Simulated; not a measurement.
## ZrCoF6 (Fm-3m)

Computed with an electronic-structure code (plane waves, PAW): PBE+U, U_eff = 5.0 eV (Dudarev form) on Co d, fully localised double counting, collinear spin, scalar-relativistic, 420 eV, PAW set soft_2, 4×4×4 mesh, Gaussian smearing of 0.05 eV.

```
Zr Co F
1.0
     0.00000    3.99450    3.99450
     3.99450    0.00000    3.99450
     3.99450    3.99450    0.00000
Zr Co F
1 1 6
Direct
  0.50000 0.50000 0.50000
  0.00000 0.00000 0.00000
  0.74800 0.25200 0.25200
  0.25200 0.74800 0.25200
  0.25200 0.74800 0.74800
  0.74800 0.25200 0.74800
  0.25200 0.25200 0.74800
  0.74800 0.74800 0.25200
```

The structure is that of a cell as deposited in COD, unrelaxed.

Cell and atoms stay fixed. Atoms count from 1 in the text and from 0 in parts of the program's output.

Two runs on this cell converged from different starts. The ends of their outputs, energies left out (λ are the eigenvalues of a shell's occupation matrix):

Run A:

```
Magnetization: 3.0000 μB (37.0000 up, 34.0000 down)
Absolute magnetization: 3.0280 μB (∫|ρ↑−ρ↓|, with the PAW one-centre terms)
Per-site moments (μB) at R_I (Å): [(0.01024, 0.81727), (2.63537, 0.83046), (0.02253, 0.81727), (0.02253, 0.81727), (0.02253, 0.81727), (0.02253, 0.81727), (0.02253, 0.81727), (0.02253, 0.81727)]
Fermi energy:    4.136188 eV
--- Forces (eV/Å), atoms counted from 1 ---
  atom   1  Zr     0.00000000     0.00000000     0.00000000
  atom   2  Co     0.00000000     0.00000000     0.00000000
  atom   3  F     -0.41713267    -0.02194360    -0.02194360
  atom   4  F     -0.02194360    -0.41713267    -0.02194360
  atom   5  F      0.41713267     0.02194360     0.02194360
  atom   6  F      0.02194360     0.41713267     0.02194360
  atom   7  F     -0.02194360    -0.02194360    -0.41713267
  atom   8  F      0.02194360     0.02194360     0.41713267
--- Stress (GPa, compression-positive) ---
        7.504622      -0.118941      -0.118941
       -0.118941       7.504622      -0.118941
       -0.118941      -0.118941       7.504622
  P = ⅓ Tr σ = 7.5046 GPa (75.046 kbar)
--- Löwdin populations: 8 sites ---
  site symbol       q [e]    m [muB]
     0     Zr     10.2331     0.0158
     1     Co     15.5543     2.8003
     2      F      7.4979     0.0288
     3      F      7.4979     0.0288
     4      F      7.4979     0.0288
     5      F      7.4979     0.0288
     6      F      7.4979     0.0288
     7      F      7.4979     0.0288
--- Occupation matrices: 1 shell (run DFT+U table (all-electron-ortho-atomic); ε = 2.41e-3) ---
  Co1 d_3D up     Tr n = 4.9861  λ = 0.995 0.995 0.998 0.998 0.999
  Co1 d_3D dn     Tr n = 2.1770  λ = 0.026 0.079 0.079 0.997 0.997
```

Run B:

```
Magnetization: 3.0000 μB (37.0000 up, 34.0000 down)
Absolute magnetization: 3.0215 μB (∫|ρ↑−ρ↓|, with the PAW one-centre terms)
Per-site moments (μB) at R_I (Å): [(0.01068, 0.81727), (2.63601, 0.83046), (0.02638, 0.81727), (0.01814, 0.81727), (0.02638, 0.81727), (0.01814, 0.81727), (0.02638, 0.81727), (0.02638, 0.81727)]
Fermi energy:    4.062065 eV
--- Forces (eV/Å), atoms counted from 1 ---
  atom   1  Zr     0.00000000     0.00000000     0.00000000
  atom   2  Co     0.00000000     0.00000000     0.00000000
  atom   3  F     -0.60799516     0.00000000     0.00000000
  atom   4  F      0.00000000    -0.15016563     0.00000000
  atom   5  F      0.60799516     0.00000000     0.00000000
  atom   6  F      0.00000000     0.15016563     0.00000000
  atom   7  F      0.00000000     0.00000000    -0.60799516
  atom   8  F      0.00000000     0.00000000     0.60799516
--- Stress (GPa, compression-positive) ---
        7.034892       0.000000       0.000000
        0.000000       7.746944       0.000000
        0.000000       0.000000       7.034892
  P = ⅓ Tr σ = 7.2722 GPa (72.722 kbar)
--- Löwdin populations: 8 sites ---
  site symbol       q [e]    m [muB]
     0     Zr     10.2331     0.0162
     1     Co     15.5621     2.7912
     2      F      7.4969     0.0334
     3      F      7.4961     0.0239
     4      F      7.4969     0.0334
     5      F      7.4961     0.0239
     6      F      7.4969     0.0334
     7      F      7.4969     0.0334
--- Occupation matrices: 1 shell (run DFT+U table (all-electron-ortho-atomic); ε = 1.51e-3) ---
  Co1 d_3D up     Tr n = 4.9858  λ = 0.995 0.995 0.998 0.998 0.999
  Co1 d_3D dn     Tr n = 2.1848  λ = 0.027 0.074 0.090 0.997 0.997
```

Q: Which run lies higher in energy, by how much, and why?

A: Run B, by 19.1 meV/atom. Run B has 7 d electrons in filled orbitals, 3 of them unpaired, the high-spin filling, a gap of 4.38 eV and a whole-number cell moment of 3 μB, as a collinear insulator must have; run A has 7 d electrons in filled orbitals, 3 of them unpaired, the high-spin filling, a gap of 4.79 eV and a whole-number cell moment of 3 μB, as a collinear insulator must have. Run B kept 16 symmetry operations, run A 12. Both fill the same number of orbitals in each spin, so they differ in which orbitals are filled. With J = 0 the Hubbard energy is (U/2) Σ λ(1 − λ), a penalty on fractional natural occupations. The sums Σ λ(1 − λ) over the cell's shells are 0.19 for run A and 0.20 for run B, which at U/2 = 2.50 eV give 0.48 and 0.50 eV per cell. Of the difference of 0.15 eV per cell, the Hubbard term gives 0.02 eV and all other terms 0.13 eV, so the Hubbard term itself makes little of it, though U shapes both states. The other terms are taken on each state's own density, so they aren't the result of a run without U.

With one Co ion in the cell, Co moments can't oppose each other.

In the lower state the fixed cell carries a pressure of 7.5 GPa and forces up to 0.42 eV/Å; relaxing would change energies and could change the order of close states.

Run B started from: random orbitals: single harmonics, high spin, moments Co2 3.00 μB, occupations held for 5 iterations. Run A started from atoms, default search, moments Co2 3.00 μB. At this level the cell was started in 11 ways. Run A holds the lowest state found for this cell, which doesn't make it the ground state. Spin–orbit coupling is left out. The value of U was drawn from a range and not derived for this compound; another value can change gaps, moments and the order of states. Gaps are Kohn–Sham gaps over the k-mesh alone and may be smaller between its points.

Run times: 11 timed runs behind this (inputs of 8 atoms) took 4.5 s to 1.8 min of wall time each (median 27 s), on 4 threads of Arm Neoverse V1. Launch command: `dft run input.yaml --threads 4 --pin off --max-ram 6144MiB --backend cpu --events-out ev --progress --plain --runs-dir out`. The hosts were shared, and the program was a development build.
